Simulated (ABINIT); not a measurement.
# TiBr2 (P-3m1) in ABINIT: notebook

The runs below take TiBr2 through single point, relaxation of cell and atoms, with PBEsol, LDA.

All numbers are computed with ABINIT 10.8.3 (patched build); they aren't measurements. Logs are shortened: lines on timing, memory, paths and dates and some standing lists are left out, and cuts for length are marked. The log counts tension as positive stress, the text compression.

### Step 1. The structure

Symmetry: P-3m1, No. 164, trigonal system. Conventional cell: a = 3.629 Å, b = 3.629 Å, c = 6.492 Å, α = 90.00°, β = 90.00°, γ = 120.00°. Br (site symmetry 3m) has 3 Ti at 2.65 Å as nearest neighbours. Ti (site symmetry -3m) has 6 Br at 2.65 Å as nearest neighbours.

### Step 2. Single point, PBEsol

run.abi

```
# Pseudopotentials
pp_dirpath "./"
pseudos "Br.upf, Ti.upf"

# Structure
acell 3.629 3.629 6.492 Angstrom
rprim
     1.0000000000     0.0000000000     0.0000000000
    -0.5000000000     0.8660254038     0.0000000000
     0.0000000000     0.0000000000     1.0000000000
ntypat 2
znucl 35 22
natom 3
typat 1 1 2
xred
     0.6666666667     0.3333333333     0.7500000000
     0.3333333333     0.6666666667     0.2500000000
     0.0000000000     0.0000000000     0.0000000000

# Plane-wave basis
ecut 38.0

# k points
kptopt 1
ngkpt 6 6 3
nshiftk 1
shiftk 0.0 0.0 0.0

# Exchange and correlation
ixc -116133

# Bands and occupations
nband 17
occopt 3
tsmear 0.05 eV

# SCF cycle
nstep 100
tolvrs 1.0e-10

# Output
iomode 3
prtwf 0
prtden 0
prteig 0
prtebands 0
enunit 1
prtvol 2
```

Potentials or basis: PseudoDojo NC SR PBEsol v0.4.1 standard.

Command:

```sh
$ abinit run.abi > log 2>&1
```

run.abo:

```text
.Version 10.8.3 of ABINIT
 Symmetries : space group P-3 m 1 (#164); Bravais hP (primitive hexag.)
================================================================================
 Values of the parameters that define the memory need of the present run
     intxc =       0    ionmov =       0      iscf =       7    lmnmax =       6
     lnmax =       6     mgfft =      72  mpssoang =       3    mqgrid =    3405
     natom =       3  nloc_mem =       1    nspden =       1   nspinor =       1
    nsppol =       1      nsym =      12    n1xccc =    2501    ntypat =       2
    occopt =       3   xclevel =       2
       mpw =        5619          nfft =      115200          nkpt =          17
================================================================================
================================================================================

--------------------------------------------------------------------------------
------------- Echo of variables that govern the present computation ------------
--------------------------------------------------------------------------------
 -outvars: echo values of preprocessed input variables --------
            acell      6.8578161109E+00  6.8578161109E+00  1.2268102009E+01 Bohr
              amu      7.99040000E+01  4.78800000E+01
             ecut      3.80000000E+01 Hartree
           enunit           1
              ixc     -116133
         kptrlatt        6    0    0      0    6    0      0    0    3
          kptrlen      3.68043060E+01
            natom           3
            nband          17
            ngfft          40      40      72
             nkpt          17
            nstep         100
             nsym          12
           ntypat           2
           occopt           3
           prtden           0
        prtebands           0
           prteig           0
           prtvol           2
            prtwf           0
            rprim      1.0000000000E+00  0.0000000000E+00  0.0000000000E+00
                      -5.0000000000E-01  8.6602540380E-01  0.0000000000E+00
                       0.0000000000E+00  0.0000000000E+00  1.0000000000E+00
          spgroup         164
           tolvrs      1.00000000E-10
           tsmear      1.83746611E-03 Hartree
            typat      1  1  2
           xangst      1.8145000000E+00  1.0476020635E+00  4.8690000000E+00
                      -5.5919869138E-17  2.0952041269E+00  1.6230000000E+00
                       0.0000000000E+00  0.0000000000E+00  0.0000000000E+00
            xcart      3.4289080555E+00  1.9796809889E+00  9.2010765070E+00
[... 212 lines left out ...]
 Fermi (or HOMO) energy (eV) =   5.90419   Average Vxc (eV)=  -9.66771
 Eigenvalues (   eV  ) for nkpt=  17  k points:
 kpt#   1, nband= 17, wtk=  0.00926, kpt=  0.0000  0.0000  0.0000 (reduced coord)
 -51.65468  -28.03744  -28.03744  -28.00984  -11.52018  -10.89700   -1.17796    1.60612
   1.60612    2.22408    2.78144    2.78144    5.72938    5.87809    5.87809    7.25061
   7.27536
 kpt#   2, nband= 17, wtk=  0.05556, kpt=  0.1667  0.0000  0.0000 (reduced coord)
 -51.65334  -28.05513  -28.04144  -28.00578  -11.34822  -10.82888   -0.87613    0.94354
   1.51318    1.56915    2.15157    2.42551    5.62243    6.06392    6.17755    7.18332
   7.30107
 kpt#   3, nband= 17, wtk=  0.05556, kpt=  0.3333  0.0000  0.0000 (reduced coord)
 -51.65066  -28.09026  -28.04940  -27.99766  -10.96209  -10.69565   -0.41710   -0.01723
   0.18457    1.47474    1.55081    1.88721    5.22741    6.60103    6.63751    7.52654
   7.61179
 kpt#   4, nband= 17, wtk=  0.02778, kpt=  0.5000  0.0000  0.0000 (reduced coord)
 -51.64932  -28.10770  -28.05338  -27.99359  -10.68770  -10.68625   -1.05100   -0.22233
   0.73205    0.88953    1.41450    1.67293    5.04272    6.80149    7.01426    7.65839
   7.81576
 kpt#   5, nband= 17, wtk=  0.05556, kpt=  0.1667  0.1667  0.0000 (reduced coord)
[... 36 lines left out ...]
 -51.65133  -28.07808  -28.05085  -27.99970  -10.99419  -10.80663   -0.29108    0.03953
   0.79289    1.35518    1.56512    1.73824    5.81390    5.93386    6.76688    7.15617
   7.39639
 kpt#  15, nband= 17, wtk=  0.11111, kpt=  0.3333  0.1667  0.3333 (reduced coord)
 -51.64932  -28.09851  -28.06260  -27.99364  -10.69214  -10.68479   -0.69535   -0.36836
   0.84334    1.02450    1.06792    1.27200    5.60810    6.41695    6.92176    7.33926
   7.96345
 kpt#  16, nband= 17, wtk=  0.11111, kpt=  0.5000  0.1667  0.3333 (reduced coord)
 -51.64932  -28.09851  -28.06260  -27.99364  -10.73873  -10.63700   -0.74983   -0.34252
   0.71264    0.97022    1.20342    1.40347    5.55353    6.49807    6.91402    7.32015
   7.80869
 kpt#  17, nband= 17, wtk=  0.03704, kpt=  0.3333  0.3333  0.3333 (reduced coord)
 -51.64865  -28.08592  -28.08592  -27.99166  -10.61543  -10.61543   -0.19465   -0.19465
  -0.18051    0.55445    1.11939    1.11939    6.34498    6.34498    6.48128    7.65440
   7.65440
 Total charge density [el/Bohr^3]
)     Maximum=    1.3637E+00  at reduced coord.    0.9000    0.9500    0.9861
)Next maximum=    1.3637E+00  at reduced coord.    0.0500    0.9500    0.9861
)     Minimum=    1.1436E-03  at reduced coord.    0.0000    0.0000    0.5000
)Next minimum=    1.1569E-03  at reduced coord.    0.0250    0.0000    0.5000
   Integrated=    2.6000E+01

--- !EnergyTerms
iteration_state     : {dtset: 1, }
comment             : Components of total free energy in Hartree
kinetic             :  3.24491640824225E+01
hartree             :  2.68012188907063E+01
xc                  : -1.89505957168598E+01
Ewald energy        : -5.32156510714179E+01
psp_core            :  1.90800354742738E+00
local_psp           : -8.46052311152808E+01
non_local_psp       :  4.76467699405032E+00
internal            : -9.08484143889519E+01
'-kT*entropy'       : -9.07017127585206E-04
total_energy        : -9.08493214060795E+01
total_energy_eV     : -2.47213597496610E+03
band_energy         : -1.08216338434993E+01
...

 Cartesian components of stress tensor (hartree/bohr^3)
  sigma(1 1)=  1.81264484E-04  sigma(3 2)=  0.00000000E+00
  sigma(2 2)=  1.81264484E-04  sigma(3 1)=  0.00000000E+00
  sigma(3 3)=  6.97630564E-05  sigma(2 1)=  0.00000000E+00

-Cartesian components of stress tensor (GPa)         [Pressure= -4.2395E+00 GPa]
- sigma(1 1)=  5.33298524E+00  sigma(3 2)=  0.00000000E+00
- sigma(2 2)=  5.33298524E+00  sigma(3 1)=  0.00000000E+00
- sigma(3 3)=  2.05249998E+00  sigma(2 1)=  0.00000000E+00

== END DATASET(S) ==============================================================
================================================================================

 -outvars: echo values of variables after computation  --------
            acell      6.8578161109E+00  6.8578161109E+00  1.2268102009E+01 Bohr
           etotal     -9.0849321406E+01
            fcart     -0.0000000000E+00  1.8135212951E-28  6.5202293411E-03
                      -0.0000000000E+00 -1.8135212951E-28 -6.5202293411E-03
                      -0.0000000000E+00 -0.0000000000E+00 -0.0000000000E+00
            rprim      1.0000000000E+00  0.0000000000E+00  0.0000000000E+00
                      -5.0000000000E-01  8.6602540380E-01  0.0000000000E+00
                       0.0000000000E+00  0.0000000000E+00  1.0000000000E+00
           strten      1.8126448404E-04  1.8126448390E-04  6.9763056372E-05
                       0.0000000000E+00  0.0000000000E+00  0.0000000000E+00
           xangst      1.8145000000E+00  1.0476020635E+00  4.8690000000E+00
                      -5.5919869138E-17  2.0952041269E+00  1.6230000000E+00
                       0.0000000000E+00  0.0000000000E+00  0.0000000000E+00
             xred      6.6666666667E-01  3.3333333333E-01  7.5000000000E-01
                       3.3333333333E-01  6.6666666667E-01  2.5000000000E-01
                       0.0000000000E+00  0.0000000000E+00  0.0000000000E+00
 Calculation completed.
```

Wall time 62 s (1 thread of Arm Neoverse V2, shared host); peak memory 0.11 GiB.

Results:

| Quantity | Value |
| --- | --- |
| Free energy | -2472.1360 eV |
| Pressure | -4.2 GPa |
| Largest force | 0.335 eV/Å |
| Band gap on the k mesh | none (metal or under the smearing width) |
| Valence electrons inside the program's atomic spheres | Br 4.21; Ti 9.51 |

Forces on the atoms (eV/Å):
```
Br   0.000  0.000  0.335
Br   0.000  0.000 -0.335
Ti   0.000  0.000  0.000
```

Levels at points of the mesh, in eV from the Fermi level:
```
           k point  band 10  band 11  band 12  band 13  band 14  band 15  band 16  band 17
(0.00, 0.00, 0.00)    -3.68    -3.12    -3.12    -0.17    -0.03    -0.03     1.35     1.37
(0.50, 0.00, 0.00)    -5.01    -4.49    -4.23    -0.86     0.90     1.11     1.75     1.91
```

Caveat: the cell's inner coordinates are idealised or old, which leaves forces on the atoms; this functional lacks dispersion, which binds the layers, so the pressure and a relaxed spacing across them are unreliable; semilocal functionals often make such compounds metallic where correlation or magnetic order opens a gap, which also shifts bond lengths.

### Step 3. Single point, LDA

Edit run.abi of step 2 so:

```diff
@@ -5,3 +5,3 @@
 # Structure
-acell 3.629 3.629 6.492 Angstrom
+acell 6.8578161063 6.8578161062 12.2681020011
 rprim
@@ -20,3 +20,3 @@
 # Plane-wave basis
-ecut 38.0
+ecut 952.398519 eV
 
@@ -29,3 +29,3 @@
 # Exchange and correlation
-ixc -116133
+ixc 7
 
@@ -43,6 +43,8 @@
 prtwf 0
-prtden 0
 prteig 0
 prtebands 0
-enunit 1
-prtvol 2
+prtden 1
+prtvha 1
+prtvclmb 1
+prtpot 1
+prtelf 1
```

Potentials or basis: PseudoDojo NC SR LDA v0.4.1 standard.

Command:

```sh
$ mpirun --bind-to none -np 4 abinit run.abi > log 2>&1
```

run.abo:

```text
.Version 10.8.3 of ABINIT
 Symmetries : space group P-3 m 1 (#164); Bravais hP (primitive hexag.)
================================================================================
 Values of the parameters that define the memory need of the present run
     intxc =       0    ionmov =       0      iscf =       7    lmnmax =       6
     lnmax =       6     mgfft =      72  mpssoang =       3    mqgrid =    3268
     natom =       3  nloc_mem =       1    nspden =       1   nspinor =       1
    nsppol =       1      nsym =      12    n1xccc =    2501    ntypat =       2
    occopt =       3   xclevel =       1
       mpw =        4965          nfft =      115200          nkpt =          17
================================================================================
================================================================================

--------------------------------------------------------------------------------
------------- Echo of variables that govern the present computation ------------
[... 235 lines left out ...]

== END DATASET(S) ==============================================================
================================================================================

 -outvars: echo values of variables after computation  --------
            acell      6.8578161063E+00  6.8578161062E+00  1.2268102001E+01 Bohr
           etotal     -9.1028458918E+01
            fcart     -1.0470370086E-28 -1.3601409723E-28  9.7500626243E-03
                       1.3087962608E-28  1.8135212964E-28 -9.7500626243E-03
                      -2.6175925216E-29 -4.5338032409E-29  5.7824115866E-19
            rprim      1.0000000000E+00  0.0000000000E+00  0.0000000000E+00
                      -5.0000000000E-01  8.6602540380E-01  0.0000000000E+00
                       0.0000000000E+00  0.0000000000E+00  1.0000000000E+00
           strten      2.5746196884E-04  2.5746196882E-04  1.5727648891E-04
                       0.0000000000E+00  0.0000000000E+00 -3.3140843739E-14
           xangst      1.8144999988E+00  1.0476020627E+00  4.8689999967E+00
                       1.7638782991E-11  2.0952041255E+00  1.6229999989E+00
                       0.0000000000E+00  0.0000000000E+00  0.0000000000E+00
             xred      6.6666666667E-01  3.3333333333E-01  7.5000000000E-01
                       3.3333333333E-01  6.6666666667E-01  2.5000000000E-01
                       0.0000000000E+00  0.0000000000E+00  0.0000000000E+00
 Calculation completed.
```

Wall time 29 s (4 MPI ranks of Intel Xeon Platinum 8259CL at 2.50GHz (Skylake/Cascade Lake), shared host); peak memory 0.32 GiB.

What came out:

- Free energy: -2477.0106 eV
- Largest force: 0.501 eV/Å
- Band gap on the k mesh: none (metal or under the smearing width)
- Valence electrons inside the program's atomic spheres: Br 4.22; Ti 9.52

Forces in eV/Å, atoms in the order of the input:
```
Br   0.000  0.000  0.501
Br   0.000  0.000 -0.501
Ti   0.000  0.000  0.000
```

Levels at points of the mesh, in eV from the Fermi level:
```
           k point  band 9  band 10  band 11  band 12  band 13  band 14  band 15  band 16  band 17
(0.00, 0.00, 0.00)   -4.26    -3.63    -3.07    -3.07    -0.18    -0.03    -0.03     1.33     1.35
(0.50, 0.00, 0.00)   -5.12    -4.97    -4.45    -4.18    -0.85     0.88     1.10     1.74     1.87
```

Caveat: the cutoff is too short for stress, so the log's stress isn't used; the cell's inner coordinates are idealised or old, which leaves forces on the atoms; semilocal functionals often make such compounds metallic where correlation or magnetic order opens a gap, which also shifts bond lengths.

### Step 4. Single point, PBEsol

run.abi

```
# Pseudopotentials
pp_dirpath "./"
pseudos "Br.upf, Ti.upf"

# Structure
acell 3*1.0 Angstrom
rprim
     3.6290000000     0.0000000000     0.0000000000
    -1.8145000000     3.1428061903     0.0000000000
     0.0000000000     0.0000000000     6.4920000000
ntypat 2
znucl 35 22
natom 3
typat 1 1 2
xred
     0.6666666667     0.3333333333     0.7500000000
     0.3333333333     0.6666666667     0.2500000000
     0.0000000000     0.0000000000     0.0000000000

# Plane-wave basis
ecut 38.0

# k points
kptopt 1
ngkpt 6 6 3
nshiftk 1
shiftk 0.0 0.0 0.0

# Exchange and correlation
ixc -116133

# Bands and occupations
nband 17
occopt 3
tsmear 0.00183747

# SCF cycle
nstep 100
tolvrs 1.0e-10

# Output
iomode 3
prtwf 0
prtden 0
prteig 0
prtebands 0
enunit 1
```

Potentials or basis: PseudoDojo NC SR PBEsol v0.4.1 standard.

Command:

```sh
$ abinit run.abi > log 2>&1
```

It took 98 s on 1 thread of Intel Xeon Platinum 8259CL at 2.50GHz (Skylake/Cascade Lake), shared host; peak memory 0.11 GiB.

Results (log left out):

```
Free energy                                           : -2472.1360 eV
Pressure                                              : -4.2 GPa
Largest force                                         : 0.335 eV/Å
Band gap on the k mesh                                : none (metal or under the smearing width)
Valence electrons inside the program's atomic spheres : Br 4.21; Ti 9.51
```

Forces on the atoms (eV/Å):
```
Br   0.000  0.000  0.335
Br   0.000  0.000 -0.335
Ti   0.000  0.000  0.000
```

Stress tensor (GPa, compression positive):
```
-5.33  0.00  0.00
 0.00 -5.33  0.00
 0.00  0.00 -2.05
```

Levels at points of the mesh, in eV from the Fermi level:
```
           k point  band 10  band 11  band 12  band 13  band 14  band 15  band 16  band 17
(0.00, 0.00, 0.00)    -3.68    -3.12    -3.12    -0.17    -0.03    -0.03     1.35     1.37
(0.50, 0.00, 0.00)    -5.01    -4.49    -4.23    -0.86     0.90     1.11     1.75     1.91
```

Caveat: the cell's inner coordinates are idealised or old, which leaves forces on the atoms; this functional lacks dispersion, which binds the layers, so the pressure and a relaxed spacing across them are unreliable; semilocal functionals often make such compounds metallic where correlation or magnetic order opens a gap, which also shifts bond lengths.

### Step 5. Relaxation of cell and atoms, LDA

run.abi

```
# Pseudopotentials
pp_dirpath "./"
pseudos "Br.upf, Ti.upf"

# Structure
acell 3*1.0 Angstrom
rprim
     3.6290000000     0.0000000000     0.0000000000
    -1.8145000000     3.1428061903     0.0000000000
     0.0000000000     0.0000000000     6.4920000000
ntypat 2
znucl 35 22
natom 3
typat 1 1 2
chkprim 0
chksymtnons 0
tolsym 1.0e-6
xred
            2/3            1/3            3/4
            1/3            2/3            1/4
            0.0            0.0            0.0

# Plane-wave basis
ecut 42.0
ecutsm 0.5

# k points
kptopt 1
ngkpt 6 6 3
nshiftk 1
shiftk 0.0 0.0 0.0

# Exchange and correlation
ixc 7

# Bands and occupations
nband 17
occopt 3
tsmear 0.00183747

# SCF cycle
nstep 80
tolvrs 1.0e-12

# Output
iomode 3
prteig 0
prtebands 0
prtwf 0
prtden 0

# Relaxation
ionmov 2
optcell 2
ntime 50
tolmxf 2.0e-5
dilatmx 1.08
```

Potentials or basis: PseudoDojo NC SR LDA v0.4.1 standard.

Command:

```sh
$ abinit run.abi > log 2>&1
```

Run time: 20 min. Hardware: 1 thread of Arm Neoverse V2, shared host; peak memory 0.13 GiB.

It converged, with:

```yaml
Free_energy: -2477.2527 eV
Relaxed_volume: 21.44 Å³/atom
Relaxed_cell: a = 3.381 Å, b = 3.381 Å, c = 6.496 Å, α = 90.00°, β = 90.00°, γ = 120.00°
Space_group_after_relaxing_to_0.05_Å: P-3m1 (No. 164)
Energy_gained_by_relaxing: 77.9 meV/atom
Ionic_steps: 15
Pressure_after_relaxing: 0.0 GPa
Band_gap_on_the_k_mesh: none (metal or under the smearing width)
```

The path:
```
step  energy change (eV)  largest force (eV/Å)  pressure (GPa)  volume (Å³)
   1              0.0000                0.5007           -6.33        74.04
   2             -0.0591                0.3445           -5.35        72.62
   3             -0.1746                0.5656            1.21        65.92
   4             -0.1847                0.3701           -0.11        66.83
   5             -0.1957                0.2486           -0.68        66.99
   6             -0.2244                0.0441           -1.37        66.26
   7             -0.2319                0.0729           -0.78        65.22
   8             -0.2335                0.0065           -0.13        64.66
   9             -0.2335                0.0105           -0.02        64.60
  10             -0.2335                0.0117           -0.01        64.59
  11             -0.2336                0.0185            0.06        64.46
  12             -0.2336                0.0170            0.09        64.35
  13             -0.2337                0.0077            0.05        64.29
  14             -0.2337                0.0015            0.01        64.30
  15             -0.2337                0.0000            0.00        64.31
```

Final structure:
```yaml
crystal:
  lattice:
    - [3.38115, 0.00000, 0.00000]
    - [-1.69058, 2.92816, 0.00000]
    - [0.00000, 0.00000, 6.49592]
  atoms:
    - { symbol: Br, position: [0.66667, 0.33333, 0.74383] }
    - { symbol: Br, position: [0.33333, 0.66667, 0.25617] }
    - { symbol: Ti, position: [0.00000, 0.00000, 0.00000] }
```

Caveat: the volume moved by -13 % from the deposited cell, more than functionals usually miss; semilocal functionals often make such compounds metallic where correlation or magnetic order opens a gap, which also shifts bond lengths. LDA usually gives volumes a few per cent too small.

### Step 6. Summary

```tsv
task	level	potentials or basis	cell	cutoff (eV)	cell freedom (optcell)	optimiser (ionmov)	cutoff smearing ecutsm (Ha)	force stop (Ha/bohr)	gap on the mesh (eV)	pressure (GPa)	largest force (eV/Å)
single point	PBEsol	PseudoDojo NC SR PBEsol v0.4.1 standard	as given	1034	-	-	-	-	none	-4.2	0.34
single point	LDA	PseudoDojo NC SR LDA v0.4.1 standard	as given	952	-	-	-	-	none	-	0.50
relaxation of cell and atoms	LDA	PseudoDojo NC SR LDA v0.4.1 standard	relaxed	1143	2	2	0.5	2e-05	none	0.0	-
```

Alike in all rows: no spin polarisation; k mesh 6 × 6 × 3; smearing fermi-dirac 0.05 eV.

Caveats: semilocal functionals often make such compounds metallic where correlation or magnetic order opens a gap, which also shifts bond lengths; the cell's inner coordinates are idealised or old, which leaves forces on the atoms (some runs); this functional lacks dispersion, which binds the layers, so the pressure and a relaxed spacing across them are unreliable (some runs); the volume moved by -13 % from the deposited cell, more than functionals usually miss (some runs).

Total energies depend on the potentials used, so only differences within one code and one set of settings carry meaning.
